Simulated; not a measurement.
# Mg: a relaxation

Aim: for Mg, relax the bulk.

Computed with an electronic-structure code (DFT PBE, scalar-relativistic, plane waves, PAW, unless a step's input says otherwise).

1 further run of the same task is left out (set aside as unsound or not needed).

### Step 1. The system as given

Symmetry: P6_3/mmc, No. 194, hexagonal system. Conventional cell: a = 3.209 Å, b = 3.209 Å, c = 5.210 Å, α = 90.00°, β = 90.00°, γ = 120.00°. Mg (site symmetry -6m2) is surrounded by 12 Mg at 3.20 to 3.21 Å.

Structure file:

```
CELL_PARAMETERS angstrom
3.20927 0.00000 0.00000
-1.60464 2.77931 0.00000
0.00000 0.00000 5.21033
ATOMIC_POSITIONS crystal
Mg 0.33333 0.66667 0.25000
Mg 0.66667 0.33333 0.75000
```

The structure comes from the Crystallography Open Database.

(A quick probe on a coarse mesh, which set the mesh and smearing, is not shown.)

### Step 3. Relaxing cell and atoms

input.yaml reads:

```yaml
crystal:
  lattice:
    - [3.2092715325, 0.0, 0.0]
    - [-1.6046357662, 2.7793106748, 0.0]
    - [0.0, 0.0, 5.21033]
  atoms:
    - { symbol: Mg, position: [0.3333333333, 0.6666666667, 0.25] }
    - { symbol: Mg, position: [0.6666666667, 0.3333333333, 0.75] }
basis:
  ecutwfc: 420
kpoints:
  mp_grid: { grid: [18, 18, 8] }
hamiltonian:
  xc: pbe
scf:
  occupations: { method: gaussian, width: 0.1 }
output:
  forces: true
  stress: true
  eigenvalues: true
  write_density: true
  write_potential: true
  elf: true
  volumetric_format: npy
relax:
  adjacent_minimum: "off"
  f_tol: 0.005
  max_steps: 80
  cell: { stress_tol: 0.05 }
```

Command:

```
dft run input.yaml --threads 4 --pin off --max-ram 10240MiB --backend cpu --events-out ev --progress --plain --runs-dir out
```

What does the calculation give? Wanted: bulk: relaxed cell; bulk: volume.

The runs gave:

| quantity | value |
| --- | --- |
| bulk: relaxed cell | a = 3.208 Å, b = 3.208 Å, c = 5.144 Å, α = 90.00°, β = 90.00°, γ = 120.00° |
| bulk: space group (0.01 Å) | P6_3/mmc (No. 194) |
| bulk: volume | 22.93 Å³/atom |

In words: Relaxation lowered the bulk's volume by 1.3 %. The start is a reported cell, which holds thermal expansion that this zero-temperature run lacks. A measured lattice constant a of Mg is 3.209 Å (300 K; powder; quoted in “Thermoelastic equation of state and melting of Mg metal at high pressure and high temperature”, 2019, arxiv:1909.00645); the calculated 3.208 Å misses it by 0.0 %. Measured lattice constant c of Mg: 5.211 Å (300 K; powder; quoted in “Thermoelastic equation of state and melting of Mg metal at high pressure and high temperature”, 2019, arxiv:1909.00645). This calculation gives 5.144 Å (-1.3 %). 2 values of this kind are on record (5.211 to 5.213 Å); this one was drawn at random, those with a stated uncertainty first. That is the cell relaxed with PBE, without thermal expansion or zero-point motion.

**Sources of the measured values.**

Magnesium, hexagonal close-packed (P6₃/mmc)

Q: What is the spacing of the hexagonal planes?
A: STEM fringes in the Mg layers of a Mg/Co multilayer give c/2 = 0.26 ± 0.01 nm, matching bulk Mg [3]. This agrees with the hexagonal close-packed structure but is too coarse to test a computed c.

Q: How stiff is it?
A: Nanoindentation of a diamond-polished polycrystal gives a Young modulus of 38 ± 2 GPa [2], below the usual 45 GPa or so.

Q: How well does it conduct?
A: At room temperature, a film on glass has a resistivity of 5.69 ± 0.06 μΩ cm, above the usual 4.4 μΩ cm or so, probably because of surface oxide or impurities [1]. Phonons and defects supply all of this, so a static, perfect crystal would show none.

Q: What do core-level spectra show?
A: XPS of an argon-sputtered film puts Mg 2p at 48.7 eV [6], a doubtful value about 1 eV below the usual one. In ball-milled Mg(B₃H₈)₂–MgH₂, a small, broad X-ray absorption peak near 1300 eV is assigned to metallic Mg at the surface [5].

Q: How does its deposition compare with sodium's?
A: In tetrahydrofuran, cyclic voltammetry places Mg deposition 0.57 V above that of Na [4], which is not a difference of standard potentials.

Sources

[1] "The highly tunable Mg-Ni-H switchable mirror system" (2005, arXiv:cond-mat/0503147)
[2] "Enhancing Magnesium Bioactivity for Biomedical Applications: Effects of Laser Texturing and Sandblasting on Surface Properties" (2024, doi:10.3390/ma17204978)
[3] "Investigation of the thermal stability of Mg/Co periodic multilayers for EUV applications" (2011, arXiv:1112.1292)
[4] "Magnesium-Sodium Hybrid Battery With High Voltage, Capacity and Cyclability" (2018, doi:10.3389/fchem.2018.00611)
[5] "Thermal Conversion of Unsolvated Mg(B3H8)2 to BH4– in the Presence of MgH2" (2021, doi:10.1021/acsaem.1c00159)
[6] "Destabilized Passivation Layer on Magnesium-Based Intermetallics as Potential Anode Active Materials for Magnesium Ion Batteries" (2019, doi:10.3389/fchem.2019.00007)

“Thermoelastic equation of state and melting of Mg metal at high pressure and high temperature”, 2019, arxiv:1909.00645 quotes, for a powder of Mg at 300 K: lattice constant a 3.209 ± 0.002 Å; lattice constant c 5.211 ± 0.003 Å.

Wall-clock times: PBE single point (2 atoms), 0.62 s on 4 threads of Arm Neoverse N1; PBE cell relaxation (2 atoms), 6.8 s on 4 threads of Arm Neoverse V1; PBE relaxation (16 atoms), 14 s on 4 threads of Arm Neoverse V1. This isn't a like-for-like benchmark. The hosts were shared with other jobs. The program was a development build.
